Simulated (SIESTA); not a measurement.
# SbAs: equation of state with PBE

Crystal: SbAs.

```
CELL_PARAMETERS angstrom
2.01275 1.16206 3.61233
-2.01275 1.16206 3.61233
0.00000 -2.32412 3.61233
ATOMIC_POSITIONS crystal
Sb 0.50000 0.50000 0.50000
As 0.00000 0.00000 0.00000
```

Measurements of this composition are mostly on another form, of space group No. 160.

- Program: SIESTA 5.4.2
- Task: equation of state
- Functional: PBE
- Potentials or basis: PseudoDojo 0.4 standard (PBE files)
- Basis: DZP (energy shift 0.002 Ry)
- Grid cutoff: 500 Ry
- Energy shift: 0.002 Ry
- k mesh: 8 × 8 × 8
- Occupations: fermi-dirac, width 0.05 eV
- Spin: no spin polarisation

```json
{
 "Equilibrium volume": "25.92 Å³/atom",
 "Bulk modulus at fixed shape and positions": "62 GPa",
 "Pressure derivative of the bulk modulus": "4.7 (rough: it moves with the points fitted)"
}
```

Energy against volume, from the lowest point:
```
volume (Å³/atom)  energy (meV/atom)
          23.826              38.98
          24.333              20.98
          24.840               9.94
          25.347               2.81
          25.854               0.00
          26.361               1.30
          26.868               6.46
```

All runs of the series together: 3.8 min on 1 thread of Arm Neoverse V1 (shared host).

Caveat: semicore shells carry a single zeta, which can move pressures by several GPa and volumes by a few percent; the cell was scaled at fixed shape and fractional positions, which overstates the stiffness of a crystal with free parameters, most of all of layers and chains; the basis of atomic orbitals isn't converged, which shifts pressures, moduli and gaps. The run has no spin-orbit coupling, so splittings on Sb are missing.
